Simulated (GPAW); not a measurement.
Set up this calculation in GPAW 26.7.0, as an ASE script.

```
Task                : relaxation of cell and atoms
Functional          : PBEsol
Potentials or basis : PAW data sets generated in the run's folder for this functional
Cutoff              : 800 eV
Basis               : pw
k mesh              : 5 × 5 × 4
Occupations         : fermi-dirac, width 0.05 eV
Spin                : no spin polarisation
Target pressure     : 30 GPa
Maxiter             : 150
Optimizer           : BFGS
Fmax                : 0.02 eV/Å
Max steps           : 60
Target pressure     : 30 GPa
Convergence         : density=1e-05 forces=0.0001
```

Crystal: MgCdS2.

```
Cd S Mg
1.0
     3.80768    0.00000    0.00000
     0.00000    3.80768    0.00000
     0.00000    0.00000    5.38570
Cd S Mg
1 2 1
Cartesian
  0.0000 0.0000 0.0000
  1.9038 1.9038 0.0000
  0.0000 0.0000 2.6929
  1.9038 1.9038 2.6929
```

The cell comes from a database or a generator and needn't be the stable form of this composition.

The input as run:

run.py

```python
from ase import Atoms
from ase.filters import FrechetCellFilter
from ase.io import write
from ase.optimize import BFGS
from ase.units import GPa
from gpaw import GPAW, PW, setup_paths

setup_paths.insert(0, '.')

atoms = Atoms(['Cd', 'S', 'S', 'Mg'],
              cell=[[3.807676, 0.0, 0.0],
                    [0.0, 3.807676, 0.0],
                    [0.0, 0.0, 5.385704]],
              scaled_positions=[[0.0, 0.0, 0.0],
                                [0.5, 0.5, 0.0],
                                [0.0, 0.0, 0.5],
                                [0.5, 0.5, 0.5]],
              pbc=True)

calc = GPAW(mode=PW(800),
            xc='PBEsol',
            kpts={'size': (5, 5, 4), 'gamma': True},
            occupations={'name': 'fermi-dirac', 'width': 0.05},
            nbands=30,
            convergence={'density': 1e-05, 'forces': 0.0001},
            maxiter=150,
            txt='gpaw.txt')
atoms.calc = calc
opt = BFGS(FrechetCellFilter(atoms, scalar_pressure=30 * GPa), trajectory='relax.traj', logfile='-')
done = opt.run(fmax=0.02, steps=60)
calc.write('gs.gpw')
write('result.traj', atoms)
print('Converged:', done)
print('Cell:', atoms.cell.cellpar().round(4))
print('Volume:', round(atoms.get_volume(), 4))
print(atoms.get_scaled_positions().round(5))
```

Potentials or basis: PAW data sets generated in the run's folder for this functional, pw.

Command:

```bash
$ gpaw-setup -f PBEsol Cd Mg S
$ OMP_NUM_THREADS=1 python run.py
```

Results of the run:

```json
{
 "Relaxed volume": "14.96 Å³/atom",
 "Relaxed cell": "a = 3.485 Å, b = 3.485 Å, c = 4.927 Å, α = 90.00°, β = 90.00°, γ = 90.00°",
 "Space group after relaxing (to 0.05 Å)": "P4/mmm (No. 123)",
 "Energy change on relaxing (the enthalpy is what falls)": "+277.6 meV/atom",
 "Ionic steps": "6",
 "Pressure after relaxing": "30.0 GPa",
 "Band gap on the k mesh": "0.74 eV, indirect (least direct gap 2.10 eV)"
}
```

Caveat: the real-space grid changes only in steps as the cell moves; the volume moved by over 15 % at a fixed basis, so the end points are rough; an odd mesh through Γ misses points on the zone boundary, where band edges often lie.

Wall time 3.5 min on 1 thread of Intel(R) Xeon(R) Platinum 8259CL CPU @ 2.50GHz (Skylake/Cascade Lake), on a shared host, peak memory 0.27 GiB.
